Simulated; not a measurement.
# Polymorphs of V5Ge3

These are results of DFT PBE, scalar-relativistic, plane waves, PAW, not measurements. All cells share a 420 eV cutoff and Γ-centred k meshes spaced at most 0.3 Å⁻¹ (0.19 for metals, 2π included).

These are static lattice energies at zero pressure. The comparison covers the computed candidates alone. The k mesh leaves about 4 meV/atom of noise in metals. No run is spin-polarised.

```
#   started from         space group  atoms  V (Å³/atom)  ΔE (meV/atom)  gap on mesh (eV)
1  database cell    I4/mcm (No. 140)     16         13.9              0              0.00
2  database cell  P6_3/mcm (No. 193)     16         14.1             59              0.00
```

The lowest structure: Space group I4/mcm (No. 140), tetragonal, a = 9.577 Å, c = 4.843 Å. V on Wyckoff site k (8 atoms of the primitive cell) is coordinated by 4 Ge at 2.52–2.61 Å, 1 V at 2.65 Å, 2 Ge at 2.76 Å, 4 V at 2.82–2.96 Å and 4 V at 3.19–3.26 Å; V on Wyckoff site b (2 atoms of the primitive cell) is coordinated by 2 V at 2.42 Å, 4 Ge at 2.55 Å and 8 V at 2.96 Å; Ge on Wyckoff site h (4 atoms of the primitive cell) is coordinated by 6 V at 2.52–2.55 Å and 4 V at 2.76 Å; Ge on Wyckoff site a (2 atoms of the primitive cell) is coordinated by 2 Ge at 2.42 Å and 8 V at 2.61 Å. Its energy against the elements is -0.37 eV/atom. The zero of energy is the lowest elemental structures computed at the same level; no fitted shifts are applied.

Space group I4/mcm (No. 140). a = 9.577 Å, b = 9.577 Å, c = 4.843 Å, α = 90.00°, β = 90.00°, γ = 90.00°
| atom | site | symmetry | x | y | z |
| --- | --- | --- | --- | --- | --- |
| V | 16k | m.. | 0.7287 | 0.5754 | 0.5000 |
| V | 4b | -42m | 0.0000 | 0.5000 | 0.2500 |
| Ge | 8h | m.2m | 0.1659 | 0.6659 | 0.5000 |
| Ge | 4a | 422 | 0.0000 | 0.0000 | 0.7500 |

The second: Space group P6_3/mcm (No. 193), hexagonal, a = 7.265 Å, c = 4.937 Å. V on Wyckoff site d (4 atoms of the primitive cell) is coordinated by 2 V at 2.47 Å, 6 Ge at 2.56 Å and 6 V at 3.06 Å; V on Wyckoff site g (6 atoms of the primitive cell) is coordinated by 2 Ge at 2.49 Å, 3 Ge at 2.65–2.69 Å and 10 V at 3.04–3.06 Å; Ge is coordinated by 9 V at 2.49–2.69 Å and 2 Ge at 2.92 Å.

Run times: 6 of the runs behind this took 1.4 s to 3.5 min of wall time each (median 20 s), on 1 to 4 threads of various Intel Xeon processors (where recorded). Launch command of the longest: `dft run input.yaml --threads 4 --pin off --max-ram 10240MiB --backend cpu --events-out ev --progress --plain --runs-dir out`. Some hosts were shared, so the times are rough. The program was a development build.
